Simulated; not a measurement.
**BaSn5: further runs on the relaxed cell**

One table from this session's results is given with a row withheld; the runs are named, their logs left out.

Program: an electronic-structure code. Level of theory: DFT PBE, scalar-relativistic, plane waves, PAW. These are calculated values, not measurements.

1 further run of the same task is left out (set aside as unsound or not needed).

## Starting point

Symmetry: P6/mmm, No. 191, hexagonal system. Conventional cell: a = 5.437 Å, b = 5.437 Å, c = 7.226 Å, α = 90.00°, β = 90.00°, γ = 120.00°. Ba (site symmetry 6/mmm) has 14 Sn at 3.61 to 3.78 Å as nearest neighbours. Around Sn (site symmetry 3m) lie 4 Sn at 3.00 to 3.14 Å. Sn (site symmetry 6/mmm) has 12 Sn at 3.48 Å and 2 Ba at 3.61 Å as nearest neighbours.

As a file:

```
CELL_PARAMETERS angstrom
5.43716 0.00000 0.00000
-2.71858 4.70872 0.00000
0.00000 0.00000 7.22576
ATOMIC_POSITIONS crystal
Ba 0.00000 0.00000 0.50000
Sn 0.66667 0.33333 0.79258
Sn 0.00000 0.00000 0.00000
Sn 0.66667 0.33333 0.20742
Sn 0.33333 0.66667 0.20742
Sn 0.33333 0.66667 0.79258
```

It goes back to an entry of the Materials Project.

It is the result of an earlier relaxation at this level (volume 30.83 Å³/atom; gap on the mesh: none (metal)).

The first run:

Contents of input.yaml:

```yaml
crystal:
  lattice:
    - [5.4371589797, 0.0, 0.0]
    - [-2.7185794899, 4.7087178009, 0.0]
    - [0.0, 0.0, 7.2257606451]
  atoms:
    - { symbol: Ba, position: [0.0, 0.0, 0.5] }
    - { symbol: Sn, position: [0.6666666667, 0.3333333333, 0.7925826104] }
    - { symbol: Sn, position: [0.0, 0.0, 0.0] }
    - { symbol: Sn, position: [0.6666666667, 0.3333333333, 0.2074173896] }
    - { symbol: Sn, position: [0.3333333333, 0.6666666667, 0.2074173896] }
    - { symbol: Sn, position: [0.3333333333, 0.6666666667, 0.7925826104] }
basis:
  ecutwfc: 420
kpoints:
  mp_grid: { grid: [9, 9, 6] }
hamiltonian:
  xc: pbesol
scf:
  occupations: { method: gaussian, width: 0.1 }
output:
  forces: true
  stress: true
  eigenvalues: true
relax:
  adjacent_minimum: "off"
  f_tol: 0.005
  max_steps: 50
  cell: { stress_tol: 0.05 }
```

The run is started by

```bash
$ dft run input.yaml --threads 2 --pin off --max-ram 5120MiB --backend cpu --events-out ev --progress --plain --runs-dir out
```

Steps of the session up to this table: The cell under PBEsol; The cell under PBE+D3(BJ); The cell under LDA; Relaxing with r2SCAN.

One table of the session follows, with a row left open; its other results are not shown here.

It belongs to the step «Relaxed cells side by side». 

| functional | a (Å) | b (Å) | c (Å) | volume (Å³/atom) |
| --- | --- | --- | --- | --- |
| PBE | 5.437 | 5.437 | 7.226 | 30.83 |
| PBEsol | 5.339 | 5.339 | 7.046 | 28.98 |
| PBE+D3(BJ) | ? | ? | ? | ? |
| LDA | 5.289 | 5.289 | 6.960 | 28.10 |
| r2SCAN | 5.397 | 5.397 | 7.234 | 30.41 |

Estimate the missing values for PBE+D3(BJ).

The run gave: a (Å): 5.366; b (Å): 5.366; c (Å): 7.044; volume (Å³/atom): 29.28. In the column «a (Å)» it lies between PBEsol (5.339) and r2SCAN (5.397).

Wall times with 6 atoms in the input, where recorded: LDA cell relaxation, 2.4 min; PBE+D3(BJ) cell relaxation, 2.6 min; PBEsol cell relaxation, 2.8 min; r2SCAN cell relaxation, 4.8 min. They ran on 2 threads of AMD EPYC (Zen 3). Each time covers all that its run computed. The hosts were shared, so the times are rough. The program was a development build.
